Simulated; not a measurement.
All numbers below come from an electronic-structure code, DFT PBE, scalar-relativistic, plane waves, PAW. Settings: cutoff 420 eV, Γ-centred meshes spaced at most about 0.3 Å⁻¹ (2π included), Gaussian smearing. No spin polarisation.

Each guess is relaxed in cell and atoms at zero pressure, on a coarse mesh first where it starts far from rest and then on a converged one. The steps can't lower the symmetry of the start, but it can rise. Energies are static (0 K, no zero-point motion).

This guess for RbBr isn't its lowest structure:

```cif
data_structure
_symmetry_space_group_name_H-M 'R3m:H'
_symmetry_Int_Tables_number 160
_cell_length_a 5.4254
_cell_length_b 5.4254
_cell_length_c 13.3898
_cell_angle_alpha 90.000
_cell_angle_beta 90.000
_cell_angle_gamma 120.000
_cell_volume 341.32
loop_
_atom_site_label
_atom_site_type_symbol
_atom_site_symmetry_multiplicity
_atom_site_Wyckoff_symbol
_atom_site_fract_x
_atom_site_fract_y
_atom_site_fract_z
_atom_site_occupancy
Rb1 Rb 3 a 0.00000 0.00000 0.00000 1
Br1 Br 3 a 0.66667 0.33333 0.08457 1
```

Question: Where does the relaxation end?

Answer: R3m at 56.9 Å³/atom → R3m at 59.1 Å³/atom. Conventional cell: a = 5.497 Å, c = 13.538 Å. Rb has 4 Br at 3.37 Å; Br is surrounded by 4 Rb at 3.37 Å.

```cif
data_structure
_symmetry_space_group_name_H-M 'R3m:H'
_symmetry_Int_Tables_number 160
_cell_length_a 5.4974
_cell_length_b 5.4974
_cell_length_c 13.5375
_cell_angle_alpha 90.000
_cell_angle_beta 90.000
_cell_angle_gamma 120.000
_cell_volume 354.32
loop_
_atom_site_label
_atom_site_type_symbol
_atom_site_symmetry_multiplicity
_atom_site_Wyckoff_symbol
_atom_site_fract_x
_atom_site_fract_y
_atom_site_fract_z
_atom_site_occupancy
Rb1 Rb 3 a 0.66667 0.33333 0.33312 1
Br1 Br 3 a 0.00000 0.00000 0.24897 1
```

Question: How far does this end lie above the lowest form of RbBr relaxed in the same way, and what is that form?

Answer: It lies 93 meV/atom above the lowest of the 6 forms computed, a structure that the Crystallography Open Database (COD) lists, of the rock salt type. Space group Fm-3m (No. 225), cubic, a = 7.017 Å. Rb is surrounded by 6 Br at 3.51 Å; Br has 6 Rb at 3.51 Å. That form has 43.2 Å³/atom and a gap of 4.19 eV on its mesh; the guess's end has 4.05 eV. Counting Br atoms around Rb (those within 1.25 times the shortest such distance or 1.15 times the sum of covalent radii), the guess's end has Rb 4 and the lowest form has Rb 6.

Kohn–Sham gaps at this level usually fall short of measured ones. Some candidate types were left out of the draw beforehand, so a known form may be missing.
